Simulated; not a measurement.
The cell is COD entry 2310380, as deposited and not checked against the literature; nothing was relaxed.

NiCl2: DFT, PBE, PAW with the program's default frozen-core files, scalar-relativistic.

```yaml
crystal:
  lattice:
    - [1.7415007618, 1.0054559336, 5.8]
    - [-1.7415007618, 1.0054559336, 5.8]
    - [0.0, -2.0109118672, 5.8]
  atoms:
    - { symbol: Ni, position: [0.0, 0.0, 0.0], spin: 1.5 }
    - { symbol: Cl, position: [0.2551, 0.2551, 0.2551] }
    - { symbol: Cl, position: [0.7449, 0.7449, 0.7449] }
magnetization:
  spin_polarized: true
kpoints:
  mp_grid: { grid: [12, 12, 12] }
  band_path:
    path:
      - [0.0, 0.0, 0.0]
      - [0.5, 0.5, 0.5]
      - [0.8132988182, 0.1867011818, 0.5]
      - [0.5, -0.1867011818, 0.1867011818]
      - [0.5, 0.0, 0.0]
      - [0.0, 0.0, 0.0]
      - [0.3433505909, -0.3433505909, 0.0]
      - [0.6566494091, 0.0, 0.3433505909]
      - [0.5, 0.0, 0.5]
    npoints: 8
scf:
  occupations: { method: fermi_dirac, width: 0.08 }
hamiltonian:
  xc: pbe
  pseudopotentials: { kind: paw }
output:
  forces: true
  stress: true
  eigenvalues: true
  efg: { contact_densities: true }
  populations: true
  bader: true
  dos: { projected: true, de: 0.2, e_range: [-14, 8] }
```

Output:

```
basis.fft_grid_basis auto: the FFT boxes are laid along the combinations [[1, 0, -1], [0, 1, -1], [0, 0, 1]] of the cell's own vectors, 3.483, 3.483 and 6.139 Å long. The dense box has 24×24×45 points. Along the cell's own vectors, as sized, it would have 45×45×45, 3.52 times as many. Of the 12 symmetry operations that the crystal satisfies within crystal.symmetry.tolerance (time reversal apart; of a slab, those that keep its plane) the dense box along the cell's own vectors carries 12, and the one as laid loses 8 of those. basis.fft_grid_basis: typed keeps the cell's own vectors: state it where this run's energies or levels are differenced outside the engine with another run's, or held beside a run that keeps those vectors.
Engine: dft
Pseudopotentials: kind: paw
Pseudopotential: Ni, paw, valence charge 18, recommended cutoff 420 eV (normal)
Pseudopotential: Cl, paw, valence charge 7, recommended cutoff 420 eV (normal)
Functional definition: PBE
  parameter kappa = 0.804
  parameter beta = 0.06672455060314922
  exchange = pbe_x(kappa = kappa, mu = beta*pi^2/3)
  correlation = pbe_c(beta = beta)
Crystal: 3 atoms, lattice volume = 60.935 Å³
Basis set: ecut = 420 eV, 1207 PW (Γ), FFT grids on a1−a3, a2−a3, a3, exchange–correlation on 48×48×90 points (8 copies of the dense FFT grid, shifted against one another)
Bands: 21, of which v1, the nominal top of the filled ones, is band 16 counted from 1 (15 counted from 0)
Symmetry: 12 space group operations
Space group: R-3m (ITA 166), of the structure as read, at distance tolerance 3.9e-5 Å
Magnetic group: BNS 166.97 (UNI 1327), of the structure as read, at distance tolerance 3.9e-5 Å
k-points: 189 of 1728
Non-local potential: Ni, projectors of the file, l = 0: 3, l = 1: 2, l = 2: 3, l = 3: 1
Non-local potential: Cl, projectors of the file, l = 0: 2, l = 1: 2, l = 2: 2
PAW form: soft (Blöchl's): semilocal exchange-correlation on the pseudo side does not see the compensation charge
PAW one-centre angular grid: Ni, 590 points (default); XC on 64 Gauss nodes
PAW one-centre angular grid: Cl, 110 points (default); XC on 64 Gauss nodes
Initial density: superposition of atomic densities (chi_scale 0.1, normalization cell, long waves kept (reshape's long-wave potential 0.26 eV rms))
Starting moments: Σ|m| = 1.5 μB on 1 of 3 sites
Initial wavefunctions: pseudopotential atomic-orbital guess
Functional: x = pbe(κ = 0.804, μ = 0.2195149727645171), c = pbe(β = 0.06672455060314922)
SCF iter   1: F=—  HF=-8002.204909 eV  |F-HF|=—  |Δ(HF+E_count)|=         —  Δρ=2.10e-1 (↑5.79e-2 ↓2.10e-1)  dr2=4.35e1  dr2_m=3.54e0  M=0.258 μB ∫|m|=0.259 μB  β_m=0.30  ethr=3.10e-3  ⟨swp⟩=5.3  Hψ=35617  notcnv=0
Mixer restart at iter 1: flushing history
preconditioner: auto → Kerker (q_TF=auto, 2.451 Å⁻¹)  [metal: Δε(μ)=0.002 eV  Ē_g=10.709 eV  σ=0.080 eV  W_gap=0.01  n_scr=16 (ndim 8)  ℏωp=23.3 eV  f_vac=0.075  D(μ)=4.92/eV (n_scr^D=60)]
spin=Collinear: Kerker preconditioning applied to the charge; magnetization (m = ρ↑ − ρ↓) channel mixes plain (no charge-response kernel on spin).
SCF iter   2: F=—  HF=-8001.484265 eV  |F-HF|=—  |Δ(HF+E_count)|=   7.21e-1  Δρ=4.75e-2 (↑3.12e-2 ↓4.75e-2)  dr2=3.24e0  dr2_m=5.09e-1  M=1.954 μB ∫|m|=1.956 μB  β_m=0.30  ethr=3.10e-3  ⟨swp⟩=3.1  Hψ=23139  notcnv=0
preconditioner: auto → none  [insulator: Δε(μ)=0.181 eV  Ē_g=10.826 eV  σ=0.080 eV  W_gap=0.51  n_scr=16 (ndim 8)  ℏωp=23.3 eV  f_vac=0.052  D(μ)=0.54/eV (n_scr^D=2)  ε∞_Penn≈5.6]
SCF iter   3: F=—  HF=-8000.759744 eV  |F-HF|=—  |Δ(HF+E_count)|=   7.25e-1  Δρ=4.92e-2 (↑1.97e-2 ↓4.92e-2)  dr2=2.63e-1  dr2_m=5.26e-1  M=1.998 μB ∫|m|=2.009 μB  β_m=0.38  ethr=3.10e-3  ⟨swp⟩=3.1  Hψ=16584  notcnv=0
SCF iter   4: F=—  HF=-8000.381956 eV  |F-HF|=—  |Δ(HF+E_count)|=         —  Δρ=2.38e-2 (↑1.26e-2 ↓2.38e-2)  dr2=3.03e-2  dr2_m=1.61e-1  M=1.998 μB ∫|m|=2.024 μB  β_m=0.38  ethr=8.21e-4  ⟨swp⟩=2.1  Hψ=18582  notcnv=0
Mixer restart at iter 4: flushing history
SCF iter   5: F=—  HF=-8000.472682 eV  |F-HF|=—  |Δ(HF+E_count)|=   9.07e-2  Δρ=1.54e-2 (↑9.88e-3 ↓1.54e-2)  dr2=1.10e-2  dr2_m=7.79e-2  M=1.999 μB ∫|m|=2.033 μB  β_m=0.69  ethr=9.46e-5  ⟨swp⟩=2.5  Hψ=15287  notcnv=0
SCF iter   6: F=—  HF=-8000.591559 eV  |F-HF|=—  |Δ(HF+E_count)|=   1.19e-1  Δρ=8.58e-3 (↑3.37e-3 ↓8.58e-3)  dr2=5.38e-2  dr2_m=4.61e-3  M=2.000 μB ∫|m|=2.055 μB  β_m=0.62  ethr=3.44e-5  ⟨swp⟩=2.5  Hψ=16366  notcnv=0
SCF iter   7: F=—  HF=-8000.583147 eV  |F-HF|=—  |Δ(HF+E_count)|=   8.41e-3  Δρ=4.45e-3 (↑3.40e-3 ↓4.45e-3)  dr2=2.65e-2  dr2_m=3.39e-4  M=2.000 μB ∫|m|=2.056 μB  β_m=0.49  ethr=3.44e-5  ⟨swp⟩=2.0  Hψ=17376  notcnv=0
SCF iter   8: F=—  HF=-8000.576798 eV  |F-HF|=—  |Δ(HF+E_count)|=   6.35e-3  Δρ=6.32e-4 (↑5.95e-4 ↓6.32e-4)  dr2=5.75e-4  dr2_m=1.60e-4  M=2.000 μB ∫|m|=2.057 μB  β_m=0.48  ethr=3.44e-5  ⟨swp⟩=2.6  Hψ=16288  notcnv=0
SCF iter   9: F=—  HF=-8000.576698 eV  |F-HF|=—  |Δ(HF+E_count)|=   9.99e-5  Δρ=2.88e-4 (↑2.88e-4 ↓1.85e-4)  dr2=1.06e-5  dr2_m=2.52e-5  M=2.000 μB ∫|m|=2.057 μB  β_m=0.59  ethr=1.80e-6  ⟨swp⟩=2.0  Hψ=11122  notcnv=0
SCF iter  10: F=—  HF=-8000.576724 eV  |F-HF|=—  |Δ(HF+E_count)|=   2.67e-5  Δρ=1.13e-4 (↑1.13e-4 ↓5.14e-5)  dr2=4.63e-6  dr2_m=2.47e-6  M=2.000 μB ∫|m|=2.057 μB  β_m=0.68  ethr=3.32e-8  ⟨swp⟩=2.0  Hψ=12669  notcnv=0
SCF iter  11: F=—  HF=-8000.576729 eV  |F-HF|=—  |Δ(HF+E_count)|=   4.69e-6  Δρ=1.64e-5 (↑1.64e-5 ↓1.07e-5)  dr2=2.63e-8  dr2_m=9.69e-8  M=2.000 μB ∫|m|=2.057 μB  β_m=0.76  ethr=1.45e-8  ⟨swp⟩=2.0  Hψ=11906  notcnv=0
SCF iter  12: F=—  HF=-8000.576729 eV  |F-HF|=—  |Δ(HF+E_count)|=   8.56e-8  Δρ=1.25e-6 (↑8.30e-7 ↓1.25e-6)  dr2=7.43e-10  dr2_m=4.81e-10  M=2.000 μB ∫|m|=2.057 μB  β_m=0.87  ethr=8.23e-11  ⟨swp⟩=2.0  Hψ=14072  notcnv=0
SCF iter  13: F=-8000.576729 eV  HF=-8000.576729 eV  |F-HF|=3.72e-10  |Δ(HF+E_count)|=   1.22e-9  Δρ=7.88e-7 (↑2.17e-7 ↓7.88e-7)  dr2=4.83e-10  dr2_m=7.41e-11  M=2.000 μB ∫|m|=2.057 μB  ethr=2.32e-12  ⟨swp⟩=1.7  Hψ=22036  notcnv=0
SCF 1 converged in 13 iterations: F = -8000.576729 eV  dr2 = 4.83e-10
  greatest PAW one-centre occupation: 1.002 electrons in one spin orbital (limit 2), on the Ni atom at site 0 (counted from 0), in its partial waves of l = 1
the search or the solves at the SCF's close seem to have found levels that the self-consistency loop had missed (the run counts 1). By its estimate they hold under 1e-12 electrons; where the run keeps them, the occupations were computed again with them
NSCF: frozen V_eff on 65 k-points
SCF converged after 13 iterations
Magnetization: 1.9998 μB (16.9999 up, 15.0001 down)
Absolute magnetization: 2.0562 μB (∫|ρ↑−ρ↓|, with the PAW one-centre terms)
Spin contamination: 0.0028 ħ² per cell (⟨S²⟩ above its minimum at these occupations)
Per-site moments (μB) at R_I (Å): [(1.4885824187997032, 1.0016868670270522), (0.2100578902809217, 1.0016868670270525), (0.21005789028092156, 1.0016868670270522)]
Free energy (F): -8000.576729 eV
Harris-Foulkes:  -8000.576729 eV  (|F-HF|=3.72e-10)
Internal energy: -8000.576527 eV  (E = F + TS)
E sigma→0 (E₀):  -8000.576628 eV
Entropy (-TS):   -0.000202 eV (-0.067 meV/atom)
Fermi energy:    5.654146 eV
--- Per-component energies (eV) ---
  E_band       = -526.209648
  E_kinetic    = 597.833780
  E_local      = -6252.606127  (includes V_loc(G=0)·N_el)
  E_nonlocal   = 699.965152
  E_hartree    = 2651.485518
  E_xc         = -295.600991
  E_vxc        = -348.800056  (∫ρ·V_xc dr)
  E_paw        = -2952.456896  (= ΣΔE_a)
  E_vpaw       = -525.576228  (= ΣTr[D̂ρ^β])
  E_aug_tail   = 0.000706  (compensation charges beyond the density's cutoff)
  E_ewald      = -2449.197670
  E_smearing   = -0.000202  (= −TS)
  E_closure    = 0.000000  (closes the sum)
  Σ components = -8000.576729   (vs F -8000.576729, Δ=0.00e0)
--- Forces (eV/Å), atoms counted from 1 ---
  atom   1  Ni    -0.00000000     0.00000000     0.00000000
  atom   2  Cl     0.00000000     0.00000000     0.49556366
  atom   3  Cl     0.00000000    -0.00000000    -0.49556366
  max |Σ_I F_I| component: 1.25e-30 eV/Å
--- Stress (GPa, compression-positive) ---
       -0.708910       0.000000       0.000000
       -0.000000      -0.708910       0.000000
        0.000000       0.000000      -1.510093
  P = ⅓ Tr σ = -0.9760 GPa (-9.760 kbar)
--- PAW observables at the nuclei: V_zz in 10²¹ V/m², potentials from the cell's mean, atoms counted from 1 ---
  atom   1  Ni V_zz =    +0.577654   η = 0.0000   by run symmetry: allowed
            electrostatic potential = -3563.556580 V   contact ρ = 130387.427807 e/Å³   contact ρ_s (e/Å³): all electrons -2.182693, valence +2.155274
  atom   2  Cl V_zz =    -2.406844   η = 0.0000   by run symmetry: allowed
            electrostatic potential = -1774.655846 V   contact ρ = 24097.059637 e/Å³   contact ρ_s (e/Å³): all electrons +1.073399, valence +1.136589
  atom   3  Cl V_zz =    -2.406844   η = 0.0000   by run symmetry: allowed
            electrostatic potential = -1774.655846 V   contact ρ = 24097.059637 e/Å³   contact ρ_s (e/Å³): all electrons +1.073399, valence +1.136589
--- Band table (eV; the first three rows and the last of 378) ---
  k-point 0 ↑: bands = ["-98.6892", "-59.0727", "-59.0644", "-59.0644", "-10.4225", "-9.4561", "-0.0392", "1.2498", "1.2498", "3.3501", "3.3501", "3.6881", "3.6881", "3.7644", "3.7750", "5.0541", "5.0541", "9.6657", "11.3894", "14.3727", "14.3727"]
  k-point 1 ↑: bands = ["-98.6892", "-59.0727", "-59.0645", "-59.0644", "-10.3729", "-9.4395", "0.0327", "1.2005", "1.2589", "3.0497", "3.1924", "3.5476", "3.7475", "3.8121", "3.9128", "4.9004", "5.0041", "9.9713", "11.7075", "13.9398", "14.5399"]
  k-point 2 ↑: bands = ["-98.6892", "-59.0726", "-59.0650", "-59.0645", "-10.2318", "-9.3953", "0.2325", "1.0791", "1.2814", "2.3234", "2.9517", "3.4906", "3.5658", "3.9432", "3.9849", "4.6493", "4.8960", "10.6684", "12.3470", "13.4076", "14.9578"]
  k-point 188 ↓: bands = ["-96.8041", "-57.2299", "-57.2299", "-57.2270", "-10.0195", "-9.3965", "0.9786", "2.4189", "2.4189", "2.7148", "3.8570", "3.8570", "4.3777", "4.3777", "4.6519", "6.6970", "6.6970", "11.1819", "11.6471", "14.8262", "14.8262"]
--- Löwdin populations: 3 sites ---
  site symbol       q [e]    m [muB]
     0     Ni     17.0699     1.4317
     1     Cl      7.3812     0.2879
     2     Cl      7.3812     0.2879
  spilling = 0.005242 (of n_electrons = 32.000000)
--- Bader charges: 3 sites ---
  site symbol  charge [e]  shift [e]    m [muB]
     0     Ni      0.9780     0.0016     1.4834
     1     Cl     -0.4890     0.0008     0.2582
     2     Cl     -0.4890     0.0008     0.2582
  estimated error of the sums over rays = 4.5e-4 e
```

populations.tsv:

```
# site	symbol	l	j	q_up	q_dn
# orbitals = lowdin
# n_electrons = 32.000000
# spilling = 0.005242
0	Ni	0_3S	-	0.999481	0.999536
0	Ni	0_4S	-	0.271765	0.275511
0	Ni	1_3P	-	2.999927	2.999855
0	Ni	2_3D	-	4.979607	3.544191
1	Cl	0_3S	-	0.973479	0.964889
1	Cl	1_3P	-	2.861080	2.581744
2	Cl	0_3S	-	0.973479	0.964889
2	Cl	1_3P	-	2.861080	2.581744
```

bader_charges.tsv:

```
# site	symbol	x_ang	y_ang	z_ang	partial_charge_e	electrons	volume_ang3	relative_density_drop	shared_charge_e	partial_wave_shift_e	spin_moment_mub
# quadrature_error_electrons = 4.5e-4
0	Ni	0.0000	0.0000	0.0000	0.97796	27.02204	10.77	-	0.97796	0.00165	1.48336
1	Cl	0.0000	0.0000	4.4387	-0.48898	17.48898	25.05	-	-0.48898	0.00082	0.25822
2	Cl	0.0000	0.0000	12.9613	-0.48898	17.48898	25.05	-	-0.48898	0.00082	0.25822
```

Semilocal functionals without U often leave such compounds metallic or with too small a gap, and the real magnetic order may differ.

The magnetic state is the one reached from the start moments; no search over orders was made, so it needn't be the ground state.

Time and hardware: the run behind this (3 atoms in its input) needed 50 s on one thread (processor not recorded). The program was a development build.
